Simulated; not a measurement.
A run of the program is set up as follows.

The input input.yaml:

```yaml
crystal:
  lattice:
    - [3.98, 0.0, 0.0]
    - [0.0, 3.98, 0.0]
    - [0.0, 0.0, 3.98]
  atoms:
    - { symbol: Tl, position: [0.0, 0.0, 0.0] }
    - { symbol: Br, position: [0.5, 0.5, 0.5] }
kpoints:
  mp_grid: { grid: [7, 7, 7] }
scf:
  occupations: { method: gaussian, width: 0.018 }
hamiltonian:
  xc: pbe
  pseudopotentials: { kind: all_electron, lapw: { basis_error: 0.001 } }
output:
  forces: true
  stress: true
  eigenvalues: true
```

Potentials or basis: all-electron LAPW, scalar-relativistic.

The run is started by

```bash
$ dft run input.yaml --threads 1 --pin off --max-ram 3072MiB --backend cpu --events-out ev --progress --plain --runs-dir out
```

Problem. Estimate the band gap on the k mesh.

Solution. 2.29 eV, direct.

Problem. Predict the pressure.

Solution. 1.2 GPa.

Caveat: spin-orbit coupling is left out, which as a rule narrows the gap of such compounds by several tenths of an eV; an odd mesh through Γ misses points on the zone boundary, where band edges often lie.

Run time: the PBE single point behind this (2 atoms in its input) needed 5.8 s on one thread of Arm Neoverse V1, with a peak memory of 0.27 GiB. The host was shared, and the program was a development build.
